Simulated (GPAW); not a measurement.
Crystal: Zn2SeS.

```
Se Zn S
1.0
     1.95375    1.12800    6.38365
    -1.95375    1.12800    6.38365
     0.00000   -2.25600    6.38365
Se Zn S
1 2 1
Direct
  0.62453 0.62453 0.62453
  0.49638 0.49638 0.49638
  0.00374 0.00374 0.00374
  0.12535 0.12535 0.12535
```

The cell comes from a database or a generator and needn't be the stable form of this composition.

Base run:

| Item | Value |
| --- | --- |
| Program | GPAW 26.7.0 |
| Functional | LDA |
| Potentials or basis | the program's PAW data sets (release 1.2.1) made for this functional |
| Cutoff | 600 eV |
| Basis | pw |
| k mesh | 5 × 5 × 5 |
| Occupations | fermi-dirac, width 0.05 eV |
| Spin | no spin polarisation |

Its results: band gap on the k mesh 1.25 eV, direct; pressure -3.9 GPa; largest force 0.022 eV/Å.

Task: After a change of settings the same cell gave: band gap on the k mesh 1.25 eV, direct; pressure -4.3 GPa; largest force 0.019 eV/Å. Which change was it?
A. cutoff from 600 eV to 450 eV; k mesh from 5 × 5 × 5 to 7 × 7 × 7
B. functional from LDA to r2SCAN; potentials or basis from the program's PAW data sets (release 1.2.1) made for this functional to GPAW PAW data sets (gpaw-data 1.2.1)
C. functional from LDA to PBEsol; potentials or basis from the program's PAW data sets (release 1.2.1) made for this functional to PAW data sets generated in the run's folder for this functional

Result: A.

Caveats: the cutoff is short for stress and forces, so pressures can be off by a GPa or more (some runs); an odd mesh through Γ misses points on the zone boundary, where band edges often lie (some runs).

Not every run made on this cell is shown here.

Wall times with 4 atoms in the input: LDA single point, 1.7 min; LDA band structure, 4.5 min; PBEsol band structure, 4.6 min; r2SCAN band structure, 16 min. They ran on one thread of Arm Neoverse V2. This isn't a like-for-like benchmark. The hosts were shared with other jobs, which can slow a run.
